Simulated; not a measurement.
# MoW (Cmmm): a series of runs

Runs on MoW. Level: PBEsol. Tasks: relaxation of cell and atoms.

Everything below comes from runs of the program. Logs are shortened: lines on timing, memory, paths and dates and some standing lists are left out, and cuts for length are marked.

## 1. Starting point

The structure is orthorhombic, space group Cmmm (No. 65). The conventional cell has a = 3.159 Å, b = 4.469 Å, c = 4.487 Å, α = 90.00°, β = 90.00°, γ = 90.00°. Around W (site symmetry mmm) lie 4 W at 2.74 Å and 4 Mo at 2.74 Å. Mo (site symmetry mmm) is surrounded by 4 Mo at 2.74 Å and 4 W at 2.74 Å.

The cell comes from a database or a generator and needn't be the stable form of this composition.

## 2. Relaxation of cell and atoms, PBEsol, target pressure 20 GPa, at which the enthalpy is minimised

input.yaml reads:

```yaml
crystal:
  lattice:
    - [1.5792827, -2.23429939, 0.0]
    - [1.5792827, 2.23429939, 0.0]
    - [0.0, 0.0, 4.48659404]
  atoms:
    - { symbol: W, position: [0.5, 0.5, 0.5] }
    - { symbol: Mo, position: [0.0, 0.0, 0.0] }
hamiltonian:
  xc: pbesol
  pseudopotentials: { kind: paw }
kpoints:
  mp_grid: { grid: [10, 10, 6] }
scf:
  occupations: { method: fermi_dirac, width: 0.05 }
output:
  forces: true
  stress: true
  eigenvalues: true
  write_density: true
  write_potential: true
  elf: true
  volumetric_format: npy
relax:
  f_tol: 0.01
  max_steps: 40
  cell: { stress_tol: 0.05, p_target: 20.0 }
```

Potentials or basis: built-in PAW.

Started as:

```bash
$ dft run input.yaml --threads 2 --pin off --max-ram 5632MiB --backend cpu --events-out ev --progress --plain --runs-dir out
```

Standard output:

```text
Warning: RAYON_NUM_THREADS=2 ignored (pool sized by the plan → 2); use --threads N
Engine: dft, aarch64-unknown-linux-gnu
Pseudopotentials: kind: paw
Pseudopotential: W, paw, valence charge 14, recommended cutoff 420 eV (normal), W.paw
Pseudopotential: Mo, paw, valence charge 14, recommended cutoff 420 eV (normal), Mo.paw
Functional definition: PBEsol
  exchange = pbesol_x
  correlation = pbesol_c
Crystal: 2 atoms, lattice volume = 31.663 Å³
Basis set: ecut = 420 eV, 633 PW (Γ), exchange–correlation on 40×40×60 points (8 copies of the dense FFT grid, shifted against one another)
Bands: 18, of which v1, the nominal top of the filled ones, is band 14 counted from 1 (13 counted from 0)
Symmetry: 8 space group operations
Space group: Cmmm (ITA 65), of the structure as read, at distance tolerance 3.2e-5 Å
k-points: 124 of 600
Non-local potential: W, projectors of the file, l = 0: 3, l = 1: 2, l = 2: 2, l = 3: 1
Non-local potential: Mo, projectors of the file, l = 0: 3, l = 1: 2, l = 2: 2, l = 3: 1
PAW form: soft (Blöchl's): semilocal exchange-correlation on the pseudo side does not see the compensation charge
PAW frozen core: W, regenerated for the run's functional, and the local potential with it (the file was generated under x = pbe(κ = 0.804, μ = 0.2195149727645171), c = pbe(β = 0.06672455060314922))
PAW frozen core: Mo, regenerated for the run's functional, and the local potential with it (the file was generated under x = pbe(κ = 0.804, μ = 0.2195149727645171), c = pbe(β = 0.06672455060314922))
PAW one-centre angular grid: W, 590 points (default); XC on 64 Gauss nodes
PAW one-centre angular grid: Mo, 590 points (default); XC on 64 Gauss nodes
Initial density: superposition of atomic densities (neutral atoms: chi_scale 0, normalization atom), corrected by the library's trained network
Initial wavefunctions: pseudopotential atomic-orbital guess
Functional: x = pbesol(κ = 0.804, μ = 0.12345679012345678), c = pbesol(β = 0.046)
SCF iter   1: F=—  HF=-15154.021981 eV  |F-HF|=—  |Δ(HF+E_count)|=         —  Δρ=7.57e-3  dr2=4.25e-2  ethr=1.77e-3  ⟨swp⟩=5.3  Hψ=9794  notcnv=0
preconditioner: auto → none  [metal: Δε(μ)=0.028 eV  Ē_g=5.177 eV  σ=0.050 eV  W_gap=0.14  n_scr=6 (ndim 8)  ℏωp=22.9 eV  f_vac=0.000  D(μ)=1.36/eV (n_scr^D=6)  sad-step TF]
SCF iter   2: F=—  HF=-15154.020545 eV  |F-HF|=—  |Δ(HF+E_count)|=   1.44e-3  Δρ=5.57e-3  dr2=2.73e-2  ethr=1.52e-4  ⟨swp⟩=1.0  Hψ=3229  notcnv=0
SCF iter   3: F=—  HF=-15154.017470 eV  |F-HF|=—  |Δ(HF+E_count)|=   3.08e-3  Δρ=1.11e-3  dr2=3.06e-4  ethr=9.75e-5  ⟨swp⟩=1.7  Hψ=2418  notcnv=0
SCF iter   4: F=—  HF=-15154.017345 eV  |F-HF|=—  |Δ(HF+E_count)|=   1.24e-4  Δρ=3.16e-4  dr2=1.91e-5  ethr=1.09e-6  ⟨swp⟩=2.0  Hψ=3821  notcnv=0
SCF iter   5: F=—  HF=-15154.017356 eV  |F-HF|=—  |Δ(HF+E_count)|=   1.01e-5  Δρ=6.65e-5  dr2=8.79e-7  ethr=6.83e-8  ⟨swp⟩=2.4  Hψ=3105  notcnv=0
SCF iter   6: F=-15154.017356 eV  HF=-15154.017356 eV  |F-HF|=1.12e-8  |Δ(HF+E_count)|=   6.20e-8  Δρ=1.22e-5  dr2=2.43e-8  ethr=3.57e-10  ⟨swp⟩=9.6  Hψ=15755  notcnv=0
SCF 1 converged in 6 iterations: F = -15154.017356 eV  dr2 = 2.43e-8
relax step   1: F+E_penalty+E_count = -15154.01735553 eV  Δ(F+E_penalty+E_count) = +0.000e0 eV  max|allowed force component| = 3.155e-30 eV/Å  Δτ_max = 0.0000 Å  P = -5.686 GPa  Ω = 31.663 Å³  (6 SCF iters, dr2 threshold 1.00e-7 eV, accepted)
Crystal: 2 atoms, lattice volume = 27.453 Å³
Basis set: ecut = 420 eV, 517 PW (Γ), exchange–correlation on 40×40×60 points (8 copies of the dense FFT grid, shifted against one another)
Initial density: handed on by an earlier stage of this run
Initial wavefunctions: those handed on with the density
iter 1 solved again at ethr=2.56e-4 eV; its pass at ethr=3.10e-3 eV (dr2=7.18e-2 eV) is discarded
SCF iter   1: F=—  HF=-15153.556067 eV  |F-HF|=—  |Δ(HF+E_count)|=         —  Δρ=1.08e-2  dr2=7.21e-2  ethr=2.56e-4  ⟨swp⟩=1.0  Hψ=13463  notcnv=0
preconditioner: auto → none  [metal: Δε(μ)=0.024 eV  Ē_g=6.033 eV  σ=0.050 eV  W_gap=0.12  n_scr=6 (ndim 8)  ℏωp=24.6 eV  f_vac=0.000  D(μ)=1.39/eV (n_scr^D=18)]
SCF iter   2: F=—  HF=-15153.550377 eV  |F-HF|=—  |Δ(HF+E_count)|=   5.69e-3  Δρ=4.42e-3  dr2=7.81e-3  ethr=2.56e-4  ⟨swp⟩=1.9  Hψ=2532  notcnv=0
SCF iter   3: F=—  HF=-15153.550272 eV  |F-HF|=—  |Δ(HF+E_count)|=   1.05e-4  Δρ=7.33e-4  dr2=9.20e-5  ethr=2.79e-5  ⟨swp⟩=1.5  Hψ=2329  notcnv=0
SCF iter   4: F=—  HF=-15153.550304 eV  |F-HF|=—  |Δ(HF+E_count)|=   3.19e-5  Δρ=1.40e-4  dr2=3.10e-6  ethr=3.29e-7  ⟨swp⟩=2.1  Hψ=3290  notcnv=0
iter 5 did not close the SCF: its close was put off for the readings that it lacked (scf_convergence_deferred on its scf_iter line)
SCF iter   5: F=-15153.550304 eV  HF=-15153.550304 eV  |F-HF|=4.24e-8  |Δ(HF+E_count)|=   1.40e-7  Δρ=2.58e-5  dr2=9.45e-8  ethr=1.11e-8  ⟨swp⟩=2.0  Hψ=3780  notcnv=0
SCF iter   6: F=-15153.550304 eV  HF=-15153.550304 eV  |F-HF|=1.02e-9  |Δ(HF+E_count)|=   2.02e-9  Δρ=2.18e-6  dr2=1.36e-9  ethr=3.38e-10  ⟨swp⟩=6.4  Hψ=12853  notcnv=0
[... 24 lines left out ...]
iter 4 did not close the SCF: its close was put off for the readings that it lacked (scf_convergence_deferred on its scf_iter line)
SCF iter   4: F=-15153.926401 eV  HF=-15153.926401 eV  |F-HF|=7.71e-9  |Δ(HF+E_count)|=   2.50e-8  Δρ=7.61e-6  dr2=1.40e-8  ethr=2.94e-9  ⟨swp⟩=2.2  Hψ=2854  notcnv=0
iter 5 did not close the SCF: its close was put off for the readings that it lacked (scf_convergence_deferred on its scf_iter line)
SCF iter   5: F=-15153.926401 eV  HF=-15153.926401 eV  |F-HF|=6.60e-10  |Δ(HF+E_count)|=   3.82e-9  Δρ=2.01e-6  dr2=1.02e-9  ethr=5.01e-11  ⟨swp⟩=2.0  Hψ=3800  notcnv=0
SCF iter   6: F=-15153.926401 eV  HF=-15153.926401 eV  |F-HF|=1.46e-11  |Δ(HF+E_count)|=  6.37e-11  Δρ=2.17e-7  dr2=2.29e-11  ethr=3.66e-12  ⟨swp⟩=5.1  Hψ=10551  notcnv=0
SCF 4 converged in 6 iterations: F = -15153.926401 eV  dr2 = 2.29e-11
relax step   4: F+E_penalty+E_count = -15153.92640084 eV  Δ(F+E_penalty+E_count) = +2.183e-2 eV  max|allowed force component| = 0.000e0 eV/Å  Δτ_max = 0.0000 Å  P = +19.756 GPa  Ω = 29.287 Å³  energy of the carried Pulay correction = +6.682e-4 eV  (6 SCF iters, dr2 threshold 2.00e-7 eV, accepted)
Crystal: 2 atoms, lattice volume = 29.258 Å³
[... 13 lines left out ...]
Crystal: 2 atoms, lattice volume = 29.267 Å³
iter 1 solved again at ethr=1.40e-8 eV; its pass at ethr=3.10e-3 eV (dr2=3.93e-6 eV) is discarded
SCF iter   1: F=—  HF=-15153.923971 eV  |F-HF|=—  |Δ(HF+E_count)|=         —  Δρ=1.41e-4  dr2=3.09e-6  ethr=1.40e-8  ⟨swp⟩=2.8  Hψ=12487  notcnv=0
preconditioner: auto → none  [metal: Δε(μ)=0.019 eV  Ē_g=5.629 eV  σ=0.050 eV  W_gap=0.09  n_scr=6 (ndim 8)  ℏωp=23.8 eV  f_vac=0.000  D(μ)=1.38/eV (n_scr^D=18)]
SCF iter   2: F=—  HF=-15153.923968 eV  |F-HF|=—  |Δ(HF+E_count)|=   2.56e-6  Δρ=6.37e-5  dr2=4.18e-7  ethr=1.10e-8  ⟨swp⟩=1.1  Hψ=2244  notcnv=0
iter 3 did not close the SCF: its close was put off for the readings that it lacked (scf_convergence_deferred on its scf_iter line)
SCF iter   3: F=-15153.923968 eV  HF=-15153.923968 eV  |F-HF|=6.32e-9  |Δ(HF+E_count)|=   3.58e-8  Δρ=1.00e-5  dr2=1.47e-8  ethr=1.49e-9  ⟨swp⟩=1.0  Hψ=2235  notcnv=0
iter 4 did not close the SCF: its close was put off for the readings that it lacked (scf_convergence_deferred on its scf_iter line)
SCF iter   4: F=-15153.923968 eV  HF=-15153.923968 eV  |F-HF|=1.04e-10  |Δ(HF+E_count)|=   2.03e-9  Δρ=8.92e-7  dr2=1.69e-10  ethr=5.25e-11  ⟨swp⟩=2.4  Hψ=3666  notcnv=0
iter 5 did not close the SCF: its close was put off for the readings that it lacked (scf_convergence_deferred on its scf_iter line)
SCF iter   5: F=-15153.923968 eV  HF=-15153.923968 eV  |F-HF|=3.64e-12  |Δ(HF+E_count)|=  4.73e-11  Δρ=2.54e-7  dr2=5.29e-12  ethr=1.00e-12  ⟨swp⟩=2.5  Hψ=3648  notcnv=0
SCF iter   6: F=-15153.923968 eV  HF=-15153.923968 eV  |F-HF|=1.82e-12  |Δ(HF+E_count)|=  1.82e-12  Δρ=3.09e-8  dr2=2.41e-13  ethr=1.00e-12  ⟨swp⟩=4.0  Hψ=9052  notcnv=0
SCF 6 converged in 6 iterations: F = -15153.923968 eV  dr2 = 2.41e-13
relax step   6: F+E_penalty+E_count = -15153.92396796 eV  Δ(F+E_penalty+E_count) = -1.182e-3 eV  max|allowed force component| = 9.861e-32 eV/Å  Δτ_max = 0.0000 Å  P = +20.004 GPa  Ω = 29.267 Å³  energy of the carried Pulay correction = +6.741e-4 eV  (6 SCF iters, dr2 threshold 2.00e-7 eV, accepted)
Basis set: ecut = 420 eV, 609 PW (Γ), exchange–correlation on 36×36×60 points (8 copies of the dense FFT grid, shifted against one another)
Initial wavefunctions: pseudopotential atomic-orbital guess (no wavefunctions were taken with the density)
iter 1 solved again at ethr=2.49e-8 eV; its pass at ethr=3.10e-3 eV (dr2=6.98e-6 eV) is discarded
SCF iter   1: F=—  HF=-15153.923285 eV  |F-HF|=—  |Δ(HF+E_count)|=         —  Δρ=1.74e-4  dr2=1.22e-6  ethr=2.49e-8  ⟨swp⟩=3.5  Hψ=16417  notcnv=0
preconditioner: auto → none  [metal: Δε(μ)=0.019 eV  Ē_g=5.628 eV  σ=0.050 eV  W_gap=0.09  n_scr=6 (ndim 8)  ℏωp=23.8 eV  f_vac=0.000  D(μ)=1.38/eV (n_scr^D=18)]
SCF iter   2: F=—  HF=-15153.923276 eV  |F-HF|=—  |Δ(HF+E_count)|=   8.94e-6  Δρ=8.43e-5  dr2=2.60e-7  ethr=4.34e-9  ⟨swp⟩=1.1  Hψ=2337  notcnv=0
SCF iter   3: F=—  HF=-15153.923276 eV  |F-HF|=—  |Δ(HF+E_count)|=   7.42e-8  Δρ=5.44e-6  dr2=2.76e-9  ethr=9.29e-10  ⟨swp⟩=2.6  Hψ=3965  notcnv=0
SCF iter   4: F=—  HF=-15153.923276 eV  |F-HF|=—  |Δ(HF+E_count)|=  4.44e-10  Δρ=1.38e-6  dr2=1.48e-10  ethr=9.87e-12  ⟨swp⟩=2.6  Hψ=3803  notcnv=0
iter 5 did not close the SCF: its close was put off for the readings that it lacked (scf_convergence_deferred on its scf_iter line)
SCF iter   5: F=-15153.923276 eV  HF=-15153.923276 eV  |F-HF|=3.64e-12  |Δ(HF+E_count)|=  2.00e-11  Δρ=2.44e-7  dr2=7.08e-12  ethr=1.00e-12  ⟨swp⟩=1.9  Hψ=3306  notcnv=0
SCF iter   6: F=-15153.923276 eV  HF=-15153.923276 eV  |F-HF|=3.64e-12  |Δ(HF+E_count)|=  3.64e-12  Δρ=3.10e-8  dr2=5.23e-14  ethr=1.00e-12  ⟨swp⟩=4.0  Hψ=8988  notcnv=0
SCF 7 converged in 6 iterations: F = -15153.923276 eV  dr2 = 5.23e-14
relax step   7: F+E_penalty+E_count = -15153.92327600 eV  Δ(F+E_penalty+E_count) = +6.920e-4 eV  max|allowed force component| = 3.254e-30 eV/Å  Δτ_max = 0.0000 Å  P = +20.005 GPa  Ω = 29.267 Å³  stress off target by 2.29e-2 GPa  SCF on the basis re-selected at this cell (its energy is not comparable with the rows above)  (6 SCF iters)
basis re-selected at this cell: Δ(F+E_penalty+E_count) = +6.920e-4 eV, ΔP = +0.002 GPa vs the last step (what re-selecting the basis moved, of the pressure what is left beyond the Pulay correction that the steps carried, after the strain that the cell walked since its last selection, with what the two solves' SCF thresholds leave and, on support functions, any second-order correction that the steps lacked; it is no measure of the basis error at this ecutwfc). The dense FFT grid was sized anew with the basis: this SCF ran on 18×18×30 points, the steps before it on 20×20×30, so part of this shift can come from that change (see relax.cell in the input reference). This SCF's stress stands 2.29e-2 GPa from its target on what of the cell is left free (relax.cell.stress_tol is 5.00e-2 GPa) and its largest allowed force component is 3.25e-30 eV/Å (relax.f_tol is 1.00e-2 eV/Å): within both
SCF converged after 6 iterations
Free energy (F): -15153.923276 eV
Harris-Foulkes:  -15153.923276 eV  (|F-HF|=3.64e-12)
Internal energy: -15153.912128 eV  (E = F + TS)
E sigma→0 (E₀):  -15153.917702 eV
Entropy (-TS):   -0.011148 eV (-5.574 meV/atom)
Fermi energy:    23.663299 eV
--- Per-component energies (eV) ---
  E_band       = -88.996277
  E_kinetic    = 898.256203
  E_local      = -1282.667414  (includes V_loc(G=0)·N_el)
  E_nonlocal   = 148.430540
  E_hartree    = 445.230349
  E_xc         = -450.175251
  E_vxc        = -470.468807  (∫ρ·V_xc dr)
  E_paw        = -11580.503695  (= ΣΔE_a)
  E_vpaw       = -273.007476  (= ΣTr[D̂ρ^β])
  E_aug_tail   = -0.000019  (compensation charges beyond the density's cutoff)
  E_ewald      = -3332.913932
  E_core_change = 0.431092  (= ΣΔE_core)
  E_smearing   = -0.011148  (= −TS)
  E_closure    = 0.000000  (closes the sum)
  Σ components = -15153.923276   (vs F -15153.923276, Δ=0.00e0)
--- Forces (eV/Å), atoms counted from 1 ---
  atom   1  W     -0.00000000     0.00000000     0.00000000
  atom   2  Mo     0.00000000     0.00000000     0.00000000
  max |Σ_I F_I| component: 6.11e-30 eV/Å
--- Stress (GPa, compression-positive) ---
       20.011950       0.000000       0.000000
        0.000000      20.022860       0.000000
        0.000000       0.000000      19.981615
  P = ⅓ Tr σ = 20.0055 GPa (200.055 kbar)
--- Band table (eV; the first three rows and the last of 124) ---
  k-point 0: bands = ["-50.3052", "-37.4556", "-14.8868", "-14.1311", "-13.8448", "-11.3934", "-10.9905", "-10.7638", "14.6252", "17.4801", "19.7258", "22.1301", "22.1443", "22.1546", "25.0524", "25.3788", "25.4951", "26.0409"]
  k-point 1: bands = ["-50.3050", "-37.4566", "-14.8409", "-14.1266", "-13.8447", "-11.4583", "-10.9981", "-10.7637", "14.9459", "17.6106", "19.8552", "21.9239", "22.0964", "22.4899", "24.0647", "25.2389", "25.4840", "25.9703"]
  k-point 2: bands = ["-50.3048", "-37.4585", "-14.7439", "-14.1176", "-13.8446", "-11.5933", "-11.0135", "-10.7636", "15.7407", "17.8722", "20.2257", "21.4053", "21.8723", "22.5591", "23.4592", "24.8350", "25.4692", "25.6492"]
  k-point 123: bands = ["-50.1376", "-37.1619", "-15.2626", "-14.6964", "-14.4312", "-12.2266", "-11.6192", "-11.3694", "18.3636", "18.6824", "19.7341", "19.7915", "22.6116", "22.9735", "23.7754", "23.9130", "28.3790", "29.9478"]
--- Relaxed structure (6 steps of the walk, 6 accepted, 1 SCFs on fresh bases) ---
  F+E_penalty+E_count = -15153.92327600 eV   max|allowed force component| = 3.254e-30 eV/Å   (the final SCF, on the basis selected at the relaxed cell)
  cell:  # Å, volume = 29.2672 Å³
    - [1.5411259054139455, -2.177898510345194, 0.0]
    - [1.5411259054139455, 2.177898510345194, 0.0]
    - [0.0, 0.0, 4.3598865790724]
  atoms:
    - { symbol: W, position: [0.5, 0.5, 0.5] }
    - { symbol: Mo, position: [1.9054634981470107e-36, 1.9054634981470107e-36, 0.0] }
```

Wall time 18 s (2 threads of Arm Neoverse V1, shared host); peak memory 0.38 GiB.

What came out:

```
Free energy                                            : -15153.9233 eV
Relaxed volume                                         : 14.63 Å³/atom
Relaxed cell                                           : a = 2.668 Å, b = 2.668 Å, c = 4.360 Å, α = 90.00°, β = 90.00°, γ = 109.43°
Space group after relaxing (to 0.05 Å)                 : Cmmm (No. 65)
Energy change on relaxing (the enthalpy is what falls) : +47.0 meV/atom
Ionic steps                                            : 7
Pressure after relaxing                                : 20.0 GPa
Band gap on the k mesh                                 : none (metal or under the smearing width)
```

Step by step:
| step | energy change (eV) | largest force (eV/Å) | volume (Å³) |
| --- | --- | --- | --- |
| 1 | 0.0000 | 0.0000 | 31.66 |
| 2 | 0.4671 | 0.0000 | 27.45 |
| 3 | 0.0691 | 0.0000 | 29.48 |
| 4 | 0.0910 | 0.0000 | 29.29 |
| 5 | 0.0946 | 0.0000 | 29.26 |
| 6 | 0.0934 | 0.0000 | 29.27 |
| 7 | 0.0941 | 0.0000 | 29.27 |

Final structure:
```cif
data_structure
_symmetry_space_group_name_H-M 'P 1'
_symmetry_Int_Tables_number 1
_cell_length_a 2.6680
_cell_length_b 2.6680
_cell_length_c 4.3599
_cell_angle_alpha 90.000
_cell_angle_beta 90.000
_cell_angle_gamma 109.432
_cell_volume 29.27
loop_
_atom_site_label
_atom_site_type_symbol
_atom_site_fract_x
_atom_site_fract_y
_atom_site_fract_z
_atom_site_occupancy
W1 W 0.50000 0.50000 0.50000 1
Mo1 Mo 0.00000 0.00000 0.00000 1
```

Levels at points of the mesh, in eV from the Fermi level:
```csv
k point,band 11,band 12,band 13,band 14,band 15,band 16,band 17,band 18
"(0.00, 0.00, 0.00)",-3.94,-1.53,-1.52,-1.51,1.39,1.72,1.83,2.38
"(0.00, 0.00, -0.50)",-2.89,-2.88,-1.98,-1.86,1.01,1.09,1.74,1.74
"(0.00, -0.50, 0.00)",-3.49,-3.41,-2.19,-2.02,1.26,2.01,2.60,3.43
"(0.00, -0.50, -0.50)",-3.95,-3.90,1.22,1.57,1.73,2.08,2.85,3.25
"(-0.50, -0.50, 0.00)",-6.21,-3.92,1.39,2.01,2.89,4.59,4.98,4.98
"(-0.50, -0.50, -0.50)",-3.93,-3.87,-1.05,-0.69,0.11,0.25,4.72,6.28
```

Caveat: the plane-wave basis is chosen anew once the cell has moved, so the energies of steps on either side of that aren't comparable; the PAW data sets come from PBE, with cores solved anew for the run's functional, which leaves a small shift of forces and pressure.

(Part 1 of 2 ends here.)
